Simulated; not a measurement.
**Energy and pressure of MnPd against volume, without spin**

These are results of an electronic-structure code, DFT PBE, scalar-relativistic, plane waves, PAW, not measurements.

```
Mn Pd
1.0
     2.87700    0.00000    0.00000
     0.00000    2.87700    0.00000
     0.00000    0.00000    3.58500
Mn Pd
1 1
Direct
  0.00000 0.00000 0.00000
  0.50000 0.50000 0.50000
```

```
plane-wave cutoff : 420 eV
Γ-centred k-mesh  : 14×14×12
occupation rule   : Gaussian smearing, 0.1 eV
spin treatment    : unpolarised
```

The cell is scaled evenly at fixed fractional positions, V₀ being the volume of the cell shown; start: no spin polarisation. Energies are extrapolated to zero smearing. A spin-polarised state can lie lower, at larger volumes above all.

```csv
V/V₀,E above lowest (meV/atom),P (GPa)
0.800,?,?
0.860,0.0,6.8
0.920,5.0,-7.3
0.960,?,?
1.000,108.0,-19.1
1.040,186.6,-22.9
1.100,326.3,-26.8
1.180,537.6,-29.7
```

Task: Fill in the withheld rows.

Result: The withheld rows:

```json
{"V/V₀": "0.800", "E above lowest (meV/atom)": "91.5", "P (GPa)": "27.9"}
{"V/V₀": "0.960", "E above lowest (meV/atom)": "45.7", "P (GPa)": "-14.0"}
```

Cost: 8 runs of about 0.97 core-minutes in all, on Arm Neoverse V1 (shared hosts).